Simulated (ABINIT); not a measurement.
Runs of ABINIT 10.8.3 (patched build) on SnAu (Yuanjiangite). Symmetry: P6_3/mmc, No. 194, hexagonal system. The conventional cell has a = 4.314 Å, b = 4.314 Å, c = 5.512 Å, α = 90.00°, β = 90.00°, γ = 120.00°. Around Au (site symmetry -3m) lie 2 Au at 2.76 Å and 6 Sn at 2.85 Å. Sn (site symmetry -6m2) has 6 Au at 2.85 Å as nearest neighbours. 

```csv
task,level,potentials or basis,k mesh,cutoff (eV),fine-grid cutoff,mesh quality,gap on the mesh (eV),pressure (GPa)
single point,r2SCAN,JTH PAW PBE v2.0,3 × 3 × 2,707,1306.15 eV,coarse,none,(a)
band structure,LDA,JTH PAW LDA v2.0 sp,7 × 7 × 5,680,1278.94 eV,not flagged,none,-0.8
single point,LDA,JTH PAW LDA v2.0,3 × 3 × 2,680,1278.94 eV,coarse,none,-0.7
single point,PBEsol,JTH PAW PBE v2.0,4 × 4 × 3,599,1197.3 eV,coarse,none,(b)
single point,LDA,JTH PAW LDA v2.0,6 × 6 × 4,680,1278.94 eV,not flagged,none,-1.3
band structure,PBEsol,JTH PAW PBE v2.0 sp,7 × 7 × 5,544,1088.46 eV,not flagged,none,-
```

Alike in all rows: no spin polarisation; cell as given; smearing fermi-dirac 0.05 eV.

Estimate the missing entries.

(a) 4.4; (b) 1.8.

Caveats: some runs use coarse meshes; the PAW data sets were made with another functional, which shifts forces and pressure a little (some runs); spin-orbit coupling is left out, which moves the levels of the heavy elements (some runs); this set keeps more shells in the core, which shifts pressures and gaps (some runs).

A k mesh can miss the band edges, and the runs leave out spin-orbit coupling on Au, Sn.

A gap of «none» marks a metal or a gap under the smearing width.

The runs don't all hold the same shells in valence.

Runs at the PBE level aren't shown here.

Wall time of the runs with 4 atoms in the input: LDA single point (2 runs), 64 s to 4 min each; PBEsol single point, 2.6 min; r2SCAN single point, 2.7 min; PBEsol band structure, 4.2 min; LDA band structure, 6.9 min. They ran on one thread of Arm Neoverse V1. Launch command: `abinit run.abi > log 2>&1`. Each time covers all that its run computed. The hosts were shared with other jobs.
